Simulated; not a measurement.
# SrAlSiH: energy against volume in PBE, exact exchange and the RPA

One table from this session's results is given with a row withheld; the runs are named, their logs left out.

Program: an electronic-structure code. PBE orbitals, norm-conserving pseudopotentials, plane waves. No spin polarisation and no zero-point or thermal motion.

## Starting point

The cell was relaxed beforehand with r2SCAN; volume changes: +0 %, -5 %, +5 %, -10 %, +10 %.

It is trigonal, P3m1 (No. 156); conventional cell a = 4.219 Å, c = 4.967 Å, 19.14 Å³ an atom. Near Sr stand 3 H at 2.50 Å; near Al stand 1 H at 1.74 Å and 3 Si at 2.48 Å; near Si stand 3 Al at 2.48 Å; near H stand 1 Al at 1.74 Å and 3 Sr at 2.50 Å.

The structure in full:

```
CELL_PARAMETERS angstrom
4.21869 0.00000 0.00000
-2.10934 3.65349 0.00000
0.00000 0.00000 4.96683
ATOMIC_POSITIONS crystal
Sr 0.00000 0.00000 0.00041
Al 0.66667 0.33333 0.45946
Si 0.33333 0.66667 0.55311
H 0.66667 0.33333 0.11002
```

Set-up of the first run:

input.yaml

```yaml
crystal:
  lattice:
    - [4.2186879427, 0.0, 0.0]
    - [-2.1093439714, 3.653490929, 0.0]
    - [0.0, 0.0, 4.9668268065]
  atoms:
    - { symbol: Sr, position: [0.0, 0.0, 0.0004141035] }
    - { symbol: Al, position: [0.6666666667, 0.3333333333, 0.4594600314] }
    - { symbol: Si, position: [0.3333333333, 0.6666666667, 0.5531073214] }
    - { symbol: H, position: [0.6666666667, 0.3333333333, 0.1100185437] }
kpoints:
  mp_grid: { grid: [6, 6, 2] }
hamiltonian:
  xc: pbe
  pseudopotentials: { kind: nc }
scf:
  occupations: { method: fixed }
output:
  rpa_energy:
    ecut_chi_ladder: [154, 173, 191, 212, 233]
    long_wavelength: optical_limit
basis:
  ecutwfc: 979.609905
```

Steps of the session up to this table: The unscaled cell; Volume -5 %; Volume +5 %; Volume -10 %; Volume +10 %.

One of the session's tables, all rows but one given; the rest of the session is left out.

It belongs to the step «The three curves». Energies in meV/atom from the unscaled cell:

| volume (Å³/atom) | PBE | exact exchange | EXX+RPA | RPA correlation |
| --- | --- | --- | --- | --- |
| 17.225 | 46.3 | 96.0 | 22.0 | -74.1 |
| 18.181 | 11.6 | 33.8 | 0.6 | -33.2 |
| 19.138 | 0.0 | 0.0 | 0.0 | 0.0 |
| 20.095 | ? | ? | ? | ? |
| 21.052 | 26.7 | -4.7 | 49.4 | 54.1 |

Estimate the missing values for volume (Å³/atom) = 20.095.

Worked estimate for «PBE». A straight line through the neighbours (19.138, 0.0) and (21.052, 26.7) gives 0.0 + (26.7 − 0.0) × (20.095 − 19.138) / (21.052 − 19.138) = 13.3; a parabola fitted to 3 rows on both sides gives 5.0.

The run gave: PBE: 6.3; exact exchange: -11.3; EXX+RPA: 18.1; RPA correlation: 29.4. In «PBE» the line misses by +7.0 and the parabola by -1.3.

Time and hardware: 5 timed runs behind this (inputs of 4 atoms) needed 6.2 to 13 min of wall time each (median 8.1 min), on one NVIDIA H100 GPU, with 2 threads of AMD EPYC 7R13 (Zen 3). The hosts were shared, so the times are rough. The program was a development build.
